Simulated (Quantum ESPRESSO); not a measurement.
# NiH2O2 (P-3m1) in Quantum ESPRESSO: further runs

The runs below take NiH2O2 through band structure, single point, equation of state, with PBEsol, LDA.

All numbers are computed with Quantum ESPRESSO 7.5; they aren't measurements. Logs are shortened: lines on timing, memory, paths and dates and some standing lists are left out, and cuts for length are marked.

## 1. Starting point

The structure is trigonal, space group P-3m1 (No. 164). The conventional cell has a = 3.127 Å, b = 3.127 Å, c = 4.606 Å, α = 90.00°, β = 90.00°, γ = 120.00°. Ni (site symmetry -3m) has 6 O at 2.06 Å as nearest neighbours. O (site symmetry 3m) is surrounded by 1 H at 1.10 Å. Around H (site symmetry 3m) lie 1 O at 1.10 Å.

## 2. Band structure, PBEsol, collinear spin, ferromagnetic start

Contents of pw.in:

```
&CONTROL
  calculation = 'scf'
  prefix = 'pwscf'
  outdir = './tmp'
  pseudo_dir = './pseudo'
  tprnfor = .true.
  tstress = .true.
  disk_io = 'low'
/
&SYSTEM
  ibrav = 0
  celldm(1) = 8
  nat = 5
  ntyp = 3
  ecutwfc = 45
  ecutrho = 360
  nbnd = 27
  occupations = 'smearing'
  smearing = 'fd'
  degauss = 0.00367493
  nspin = 2
  starting_magnetization(1) = 0.0556
  starting_magnetization(2) = 0
  starting_magnetization(3) = 0
/
&ELECTRONS
  conv_thr = 1d-09
  electron_maxstep = 120
  mixing_beta = 0.3
/
ATOMIC_SPECIES
Ni    58.6934 ni_pbesol_v1.4.uspp.F.UPF
O     15.9990 o_pbesol_v1.2.uspp.F.UPF
H      1.0080 h_pbesol_v1.4.uspp.F.UPF
CELL_PARAMETERS alat
  0.7385994558100   0.0000000000000   0.0000000000000
 -0.3692997279050   0.6396458919639   0.0000000000000
  0.0000000000000   0.0000000000000   1.0880098162533
ATOMIC_POSITIONS crystal
Ni     0.0000000000    0.0000000000    0.0000000000
O      0.6666666667    0.3333333333    0.7847000000
O      0.3333333333    0.6666666667    0.2153000000
H      0.6666666667    0.3333333333    0.5463000000
H      0.3333333333    0.6666666667    0.4537000000
K_POINTS automatic
10 10 6 0 0 0
```

Contents of bands.in:

```
&CONTROL
  calculation = 'bands'
  prefix = 'pwscf'
  outdir = './tmp'
  pseudo_dir = './pseudo'
  disk_io = 'low'
  verbosity = 'high'
/
&SYSTEM
  ibrav = 0
  celldm(1) = 8
  nat = 5
  ntyp = 3
  ecutwfc = 45
  ecutrho = 360
  nbnd = 27
  occupations = 'smearing'
  smearing = 'fd'
  degauss = 0.00367493
  nspin = 2
  starting_magnetization(1) = 0.0556
  starting_magnetization(2) = 0
  starting_magnetization(3) = 0
/
&ELECTRONS
  conv_thr = 1d-08
  electron_maxstep = 120
  mixing_beta = 0.3
  diago_full_acc = .true.
  startingwfc = 'random'
/
ATOMIC_SPECIES
Ni    58.6934 ni_pbesol_v1.4.uspp.F.UPF
O     15.9990 o_pbesol_v1.2.uspp.F.UPF
H      1.0080 h_pbesol_v1.4.uspp.F.UPF
CELL_PARAMETERS alat
  0.7385994558100   0.0000000000000   0.0000000000000
 -0.3692997279050   0.6396458919639   0.0000000000000
  0.0000000000000   0.0000000000000   1.0880098162533
ATOMIC_POSITIONS crystal
Ni     0.0000000000    0.0000000000    0.0000000000
O      0.6666666667    0.3333333333    0.7847000000
O      0.3333333333    0.6666666667    0.2153000000
H      0.6666666667    0.3333333333    0.5463000000
H      0.3333333333    0.6666666667    0.4537000000
K_POINTS crystal
60
 0.0000000000  0.0000000000  0.0000000000 1
 0.0714285714  0.0000000000  0.0000000000 1
 0.1428571429  0.0000000000  0.0000000000 1
 0.2142857143  0.0000000000  0.0000000000 1
 0.2857142857  0.0000000000  0.0000000000 1
 0.3571428571  0.0000000000  0.0000000000 1
 0.4285714286  0.0000000000  0.0000000000 1
 0.5000000000  0.0000000000  0.0000000000 1
 0.4583333333  0.0833333333  0.0000000000 1
 0.4166666667  0.1666666667  0.0000000000 1
 0.3750000000  0.2500000000  0.0000000000 1
 0.3333333333  0.3333333333  0.0000000000 1
 0.2962962963  0.2962962963  0.0000000000 1
 0.2592592593  0.2592592593  0.0000000000 1
 0.2222222222  0.2222222222  0.0000000000 1
 0.1851851852  0.1851851852  0.0000000000 1
 0.1481481481  0.1481481481  0.0000000000 1
 0.1111111111  0.1111111111  0.0000000000 1
 0.0740740741  0.0740740741  0.0000000000 1
 0.0370370370  0.0370370370  0.0000000000 1
 0.0000000000  0.0000000000  0.0000000000 1
 0.0000000000  0.0000000000  0.1250000000 1
 0.0000000000  0.0000000000  0.2500000000 1
 0.0000000000  0.0000000000  0.3750000000 1
 0.0000000000  0.0000000000  0.5000000000 1
 0.0625000000  0.0000000000  0.5000000000 1
 0.1250000000  0.0000000000  0.5000000000 1
 0.1875000000  0.0000000000  0.5000000000 1
 0.2500000000  0.0000000000  0.5000000000 1
 0.3125000000  0.0000000000  0.5000000000 1
 0.3750000000  0.0000000000  0.5000000000 1
 0.4375000000  0.0000000000  0.5000000000 1
 0.5000000000  0.0000000000  0.5000000000 1
 0.4666666667  0.0666666667  0.5000000000 1
 0.4333333333  0.1333333333  0.5000000000 1
 0.4000000000  0.2000000000  0.5000000000 1
 0.3666666667  0.2666666667  0.5000000000 1
 0.3333333333  0.3333333333  0.5000000000 1
 0.3000000000  0.3000000000  0.5000000000 1
 0.2666666667  0.2666666667  0.5000000000 1
 0.2333333333  0.2333333333  0.5000000000 1
 0.2000000000  0.2000000000  0.5000000000 1
 0.1666666667  0.1666666667  0.5000000000 1
 0.1333333333  0.1333333333  0.5000000000 1
 0.1000000000  0.1000000000  0.5000000000 1
 0.0666666667  0.0666666667  0.5000000000 1
 0.0333333333  0.0333333333  0.5000000000 1
 0.0000000000  0.0000000000  0.5000000000 1
 0.5000000000  0.0000000000  0.5000000000 1
 0.5000000000  0.0000000000  0.4000000000 1
 0.5000000000  0.0000000000  0.3000000000 1
 0.5000000000  0.0000000000  0.2000000000 1
 0.5000000000  0.0000000000  0.1000000000 1
 0.5000000000  0.0000000000  0.0000000000 1
 0.3333333333  0.3333333333  0.0000000000 1
 0.3333333333  0.3333333333  0.1000000000 1
 0.3333333333  0.3333333333  0.2000000000 1
 0.3333333333  0.3333333333  0.3000000000 1
 0.3333333333  0.3333333333  0.4000000000 1
 0.3333333333  0.3333333333  0.5000000000 1
```

Potentials or basis: GBRV 1.5 PBEsol.

On the command line:

```console
$ OMP_NUM_THREADS=1 mpirun -n 2 pw.x -nk 2 -in pw.in > pw.out
$ OMP_NUM_THREADS=1 mpirun -n 2 pw.x -nk 2 -in bands.in > bands.out
```

pw.out:

```text
This program is part of the open-source Quantum ESPRESSO suite
     for quantum simulation of materials; please cite
         "P. Giannozzi et al., J. Phys.:Condens. Matter 21 395502 (2009);
         "P. Giannozzi et al., J. Phys.:Condens. Matter 29 465901 (2017);
         "P. Giannozzi et al., J. Chem. Phys. 152 154105 (2020);
     in publications or presentations arising from this work. More details at

     Message from routine setup:
     using ibrav=0 with symmetry is DISCOURAGED, use correct ibrav instead

     K-points division:     npool     =       2
     Subspace diagonalization in iterative solution of the eigenvalue problem:
     a serial algorithm will be used

     G-vector sticks info
     --------------------
     sticks:   dense  smooth     PW     G-vecs:    dense   smooth      PW
     Sum         859     433    127                30311    10753    1827

     Using Slab Decomposition

     bravais-lattice index     =            0
     lattice parameter (alat)  =       8.0000  a.u.
     unit-cell volume          =     263.1791 (a.u.)^3
     number of atoms/cell      =            5
     number of atomic types    =            3
     number of electrons       =        32.00
     number of Kohn-Sham states=           27
     kinetic-energy cutoff     =      45.0000  Ry
     charge density cutoff     =     360.0000  Ry
     scf convergence threshold =      1.0E-09
     mixing beta               =       0.3000
     number of iterations used =            8  plain     mixing
     Exchange-correlation= SLA  PW   PSX  PSC
                           (   1   4  10   8   0   0   0)

     celldm(1)=   8.000000  celldm(2)=   0.000000  celldm(3)=   0.000000
     celldm(4)=   0.000000  celldm(5)=   0.000000  celldm(6)=   0.000000

     crystal axes: (cart. coord. in units of alat)
               a(1) = (   0.738599   0.000000   0.000000 )
               a(2) = (  -0.369300   0.639646   0.000000 )
               a(3) = (   0.000000   0.000000   1.088010 )

     reciprocal axes: (cart. coord. in units 2 pi/alat)
               b(1) = (  1.353914  0.781683 -0.000000 )
               b(2) = (  0.000000  1.563365  0.000000 )
               b(3) = (  0.000000 -0.000000  0.919109 )

     PseudoPot. # 1 for Ni read from file:
     ni_pbesol_v1.4.uspp.F.UPF
     Pseudo is Ultrasoft + core correction, Zval = 18.0
     Generated by new atomic code, or converted to UPF format
     Using radial grid of  865 points,  6 beta functions with:
                l(1) =   0
                l(2) =   0
                l(3) =   1
                l(4) =   1
                l(5) =   2
                l(6) =   2
     Q(r) pseudized with 10 coefficients,  rinner =    0.980   0.980   0.980
                                                       0.980   0.980

     PseudoPot. # 2 for O  read from file:
     o_pbesol_v1.2.uspp.F.UPF
     Pseudo is Ultrasoft + core correction, Zval =  6.0
     Generated by new atomic code, or converted to UPF format
     Using radial grid of  737 points,  5 beta functions with:
                l(1) =   0
                l(2) =   0
                l(3) =   1
                l(4) =   1
                l(5) =   2
     Q(r) pseudized with  8 coefficients,  rinner =    0.900   0.900   0.900
                                                       0.900   0.900

     PseudoPot. # 3 for H  read from file:
     h_pbesol_v1.4.uspp.F.UPF
     Pseudo is Ultrasoft, Zval =  1.0
     Generated by new atomic code, or converted to UPF format
     Using radial grid of  615 points,  2 beta functions with:
                l(1) =   0
                l(2) =   0
     Q(r) pseudized with  8 coefficients,  rinner =    0.700

     atomic species   valence    mass     pseudopotential
     Ni               18.00    58.69340     Ni( 1.00)
     O                 6.00    15.99900     O ( 1.00)
     H                 1.00     1.00800     H ( 1.00)

     Starting magnetic structure
     atomic species   magnetization
     Ni              0.056
     O               0.000
     H               0.000

[... 44 lines left out ...]
     estimated scf accuracy    <      39.85775959 Ry

     total magnetization       =     0.57 Bohr mag/cell
     absolute magnetization    =     0.58 Bohr mag/cell

     iteration #  2     ecut=    45.00 Ry     beta= 0.30
     Davidson diagonalization with overlap
     ethr =  1.00E-02,  avg # of iterations =  3.0

     total energy              =    -409.83530982 Ry
     estimated scf accuracy    <      23.34568300 Ry

     total magnetization       =     0.03 Bohr mag/cell
     absolute magnetization    =     0.05 Bohr mag/cell

     iteration #  3     ecut=    45.00 Ry     beta= 0.30
     Davidson diagonalization with overlap
     ethr =  1.00E-02,  avg # of iterations =  2.0

     total energy              =    -409.15086317 Ry
     estimated scf accuracy    <       6.00619286 Ry

     total magnetization       =     0.08 Bohr mag/cell
     absolute magnetization    =     0.09 Bohr mag/cell

     iteration #  4     ecut=    45.00 Ry     beta= 0.30
     Davidson diagonalization with overlap
     ethr =  1.00E-02,  avg # of iterations =  1.9

     total energy              =    -409.87697295 Ry
     estimated scf accuracy    <       0.25644963 Ry

     total magnetization       =     0.85 Bohr mag/cell
     absolute magnetization    =     0.85 Bohr mag/cell

     iteration #  5     ecut=    45.00 Ry     beta= 0.30
     Davidson diagonalization with overlap
     ethr =  8.01E-04,  avg # of iterations =  2.2

     total energy              =    -409.74196678 Ry
     estimated scf accuracy    <       0.31092245 Ry
[... 128 lines left out ...]
     total energy              =    -409.78316290 Ry
     estimated scf accuracy    <       0.00000014 Ry

     total magnetization       =     0.00 Bohr mag/cell
     absolute magnetization    =     0.00 Bohr mag/cell

     iteration # 19     ecut=    45.00 Ry     beta= 0.30
     Davidson diagonalization with overlap
     ethr =  4.40E-10,  avg # of iterations =  1.9

     total energy              =    -409.78316295 Ry
     estimated scf accuracy    <       0.00000004 Ry

     total magnetization       =     0.00 Bohr mag/cell
     absolute magnetization    =     0.00 Bohr mag/cell

     iteration # 20     ecut=    45.00 Ry     beta= 0.30
     Davidson diagonalization with overlap
     ethr =  1.14E-10,  avg # of iterations =  1.5

     total energy              =    -409.78316301 Ry
     estimated scf accuracy    <          1.9E-09 Ry

     total magnetization       =    -0.00 Bohr mag/cell
     absolute magnetization    =     0.00 Bohr mag/cell

     iteration # 21     ecut=    45.00 Ry     beta= 0.30
     Davidson diagonalization with overlap
     ethr =  5.86E-12,  avg # of iterations =  2.0

     Magnetic moment per site  (integrated on atomic sphere of radius R)
     atom   1 (R=0.201)  charge= 15.6229  magn= -0.0001
     atom   2 (R=0.107)  charge=  2.4443  magn= -0.0000
     atom   3 (R=0.107)  charge=  2.4443  magn= -0.0000
     atom   4 (R=0.107)  charge=  0.4049  magn=  0.0000
     atom   5 (R=0.107)  charge=  0.4049  magn=  0.0000

     End of self-consistent calculation

     Number of k-points >= 100: set verbosity='high' to print the bands.

     the Fermi energy is     8.0574 ev

!    total energy              =    -409.78316304 Ry
     estimated scf accuracy    <          7.2E-10 Ry
     smearing contrib. (-TS)   =      -0.00196570 Ry
     internal energy E=F+TS    =    -409.78119734 Ry

     The total energy is F=E-TS. E is the sum of the following terms:
     one-electron contribution =    -332.08140058 Ry
     hartree contribution      =     179.99644678 Ry
     xc contribution           =     -50.72280309 Ry
     ewald contribution        =    -206.97344045 Ry

     total magnetization       =    -0.00 Bohr mag/cell
     absolute magnetization    =     0.00 Bohr mag/cell

     convergence has been achieved in  21 iterations

     Forces acting on atoms (cartesian axes, Ry/au):

     atom    1 type  1   force =     0.00000000   -0.00000000    0.00000000
     atom    2 type  2   force =    -0.00000000   -0.00000000   -0.09179258
     atom    3 type  2   force =     0.00000000    0.00000000    0.09179258
     atom    4 type  3   force =     0.00000000   -0.00000000    0.11225306
     atom    5 type  3   force =    -0.00000000   -0.00000000   -0.11225306

     Total force =     0.205069     Total SCF correction =     0.000019

     Computing stress (Cartesian axis) and pressure

          total   stress  (Ry/bohr**3)                   (kbar)     P=     -131.19
  -0.00020662   0.00000000   0.00000000          -30.39        0.00        0.00
  -0.00000000  -0.00020662   0.00000000           -0.00      -30.39        0.00
   0.00000000   0.00000000  -0.00226226            0.00        0.00     -332.79

=------------------------------------------------------------------------------=
   JOB DONE.
=------------------------------------------------------------------------------=
```

Wall time 76 s (2 MPI ranks of Arm Neoverse V2, shared host); peak memory 0.34 GiB.

What came out:

| Item | Value |
| --- | --- |
| Free energy | -5575.3840 eV |
| Pressure | -13.1 GPa |
| Largest force | 2.886 eV/Å |
| Band gap on the k mesh | none (metal or under the smearing width) |
| Net moment | 0.00 μB per cell |
| Absolute moment | 0.00 μB per cell |
| Valence electrons inside the program's atomic spheres | Ni 15.62; O 2.44; H 0.40 |

Forces on the atoms (eV/Å):
```
Ni   0.000  0.000  0.000
O    0.000  0.000 -2.360
O    0.000  0.000  2.360
H    0.000  0.000  2.886
H    0.000  0.000 -2.886
```

Stress tensor (GPa, compression positive):
```
 -3.04   0.00   0.00
  0.00  -3.04   0.00
  0.00   0.00 -33.28
```

Levels at the corners of the path, in eV from the Fermi level:
Spin up:
| point | band 13 | band 14 | band 15 | band 16 | band 17 | band 18 | band 19 | band 20 |
| --- | --- | --- | --- | --- | --- | --- | --- | --- |
| Γ | -1.54 | -1.54 | -1.33 | 0.41 | 0.41 | 0.52 | 4.74 | 8.60 |
| M | -1.72 | -1.23 | -1.18 | -0.34 | 0.45 | 4.13 | 5.64 | 7.54 |
| K | -1.49 | -1.22 | -1.22 | -0.33 | -0.33 | 5.47 | 5.47 | 7.40 |
| Γ | -1.54 | -1.54 | -1.33 | 0.41 | 0.41 | 0.52 | 4.74 | 8.60 |
| A | -1.56 | -1.56 | -1.38 | 0.53 | 0.53 | 2.74 | 5.18 | 8.00 |
| L | -1.68 | -1.23 | -1.17 | -0.32 | 0.29 | 4.39 | 4.81 | 7.83 |
| H | -1.42 | -1.23 | -1.23 | 0.06 | 0.06 | 5.05 | 5.05 | 7.00 |
| A | -1.56 | -1.56 | -1.38 | 0.53 | 0.53 | 2.74 | 5.18 | 8.00 |
| L | -1.68 | -1.23 | -1.17 | -0.32 | 0.29 | 4.39 | 4.81 | 7.83 |
| M | -1.72 | -1.23 | -1.18 | -0.34 | 0.45 | 4.13 | 5.64 | 7.54 |
| K | -1.49 | -1.22 | -1.22 | -0.33 | -0.33 | 5.47 | 5.47 | 7.40 |
| H | -1.42 | -1.23 | -1.23 | 0.06 | 0.06 | 5.05 | 5.05 | 7.00 |
Spin down:
```csv
point,band 12,band 13,band 14,band 15,band 16,band 17,band 18,band 19,band 20,band 21
Γ,-3.33,-1.55,-1.55,-1.33,0.41,0.41,0.52,4.74,8.60,12.99
M,-4.72,-1.72,-1.23,-1.18,-0.34,0.45,4.13,5.64,7.54,10.35
K,-4.30,-1.49,-1.22,-1.22,-0.33,-0.33,5.47,5.47,7.40,9.27
Γ,-3.33,-1.55,-1.55,-1.33,0.41,0.41,0.52,4.74,8.60,12.99
A,-3.48,-1.56,-1.56,-1.38,0.53,0.53,2.74,5.18,8.00,8.88
L,-4.42,-1.68,-1.23,-1.17,-0.32,0.29,4.39,4.81,7.83,9.03
H,-5.01,-1.42,-1.23,-1.23,0.06,0.06,5.05,5.05,7.00,9.06
A,-3.48,-1.56,-1.56,-1.38,0.53,0.53,2.74,5.18,8.00,8.88
L,-4.42,-1.68,-1.23,-1.17,-0.32,0.29,4.39,4.81,7.83,9.03
M,-4.72,-1.72,-1.23,-1.18,-0.34,0.45,4.13,5.64,7.54,10.35
K,-4.30,-1.49,-1.22,-1.22,-0.33,-0.33,5.47,5.47,7.40,9.27
H,-5.01,-1.42,-1.23,-1.23,0.06,0.06,5.05,5.05,7.00,9.06
```

Caveat: semilocal functionals often make such compounds metallic where correlation or magnetic order opens a gap, which also shifts bond lengths; forces of over 1 eV/Å show positions far from the minimum, so gaps and moduli don't describe the material at rest. With open d or f shells a metallic result of PBEsol can be an artefact of self-interaction; +U or a hybrid may open a gap.

## 3. Single point, LDA, collinear spin, ferromagnetic start, 7.33 Å³/atom

Edit pw.in of step 2 so:

```diff
@@ -5,5 +5,4 @@
   pseudo_dir = './pseudo'
-  tprnfor = .true.
   tstress = .true.
-  disk_io = 'low'
+  disk_io = 'nowf'
 /
@@ -11,3 +10,2 @@
   ibrav = 0
-  celldm(1) = 8
   nat = 5
@@ -31,9 +29,9 @@
 ATOMIC_SPECIES
-Ni    58.6934 ni_pbesol_v1.4.uspp.F.UPF
-O     15.9990 o_pbesol_v1.2.uspp.F.UPF
-H      1.0080 h_pbesol_v1.4.uspp.F.UPF
-CELL_PARAMETERS alat
-  0.7385994558100   0.0000000000000   0.0000000000000
- -0.3692997279050   0.6396458919639   0.0000000000000
-  0.0000000000000   0.0000000000000   1.0880098162533
+Ni    58.6934 ni_lda_v1.4.uspp.F.UPF
+O     15.9990 o_lda_v1.2.uspp.F.UPF
+H      1.0080 h_lda_v1.4.uspp.F.UPF
+CELL_PARAMETERS angstrom
+   3.0629698447    0.0000000000    0.0000000000
+  -1.5314849224    2.6526096966    0.0000000000
+   0.0000000000    0.0000000000    4.5119736167
 ATOMIC_POSITIONS crystal
```

Potentials or basis: GBRV 1.5 LDA.

On the command line:

```console
$ OMP_NUM_THREADS=1 mpirun -n 2 pw.x -nk 2 -in pw.in > pw.out
```

Run time: 51 s. Hardware: 2 MPI ranks of Arm Neoverse V2, shared host; peak memory 0.32 GiB.

The run converged. Its results:

```yaml
Free_energy: -5578.6211 eV
Pressure: -9.4 GPa
Band_gap_on_the_k_mesh: none (metal or under the smearing width)
Net_moment: 0.00 μB per cell
Absolute_moment: 0.00 μB per cell
Valence_electrons_inside_the_program's_atomic_spheres: Ni 15.55; O 2.36; H 0.40
```

Caveat: semilocal functionals often make such compounds metallic where correlation or magnetic order opens a gap, which also shifts bond lengths.

## 4. Single point, LDA, collinear spin, ferromagnetic start, 7.49 Å³/atom

Edit pw.in of step 3 so:

```diff
@@ -33,5 +33,5 @@
 CELL_PARAMETERS angstrom
-   3.0629698447    0.0000000000    0.0000000000
-  -1.5314849224    2.6526096966    0.0000000000
-   0.0000000000    0.0000000000    4.5119736167
+   3.0845407656    0.0000000000    0.0000000000
+  -1.5422703828    2.6712906621    0.0000000000
+   0.0000000000    0.0000000000    4.5437491257
 ATOMIC_POSITIONS crystal
```

On the command line:

```console
$ OMP_NUM_THREADS=1 mpirun -n 2 pw.x -nk 2 -in pw.in > pw.out
```

It took 75 s on 2 MPI ranks of Arm Neoverse V2, shared host; peak memory 0.34 GiB.

Results (log left out):

* Free energy: -5578.5686 eV
* Pressure: -12.5 GPa
* Band gap on the k mesh: none (metal or under the smearing width)
* Net moment: 0.00 μB per cell
* Absolute moment: 0.00 μB per cell
* Valence electrons inside the program's atomic spheres: Ni 15.58; O 2.39; H 0.40

Caveat: semilocal functionals often make such compounds metallic where correlation or magnetic order opens a gap, which also shifts bond lengths.

[end of part 1 of 2]
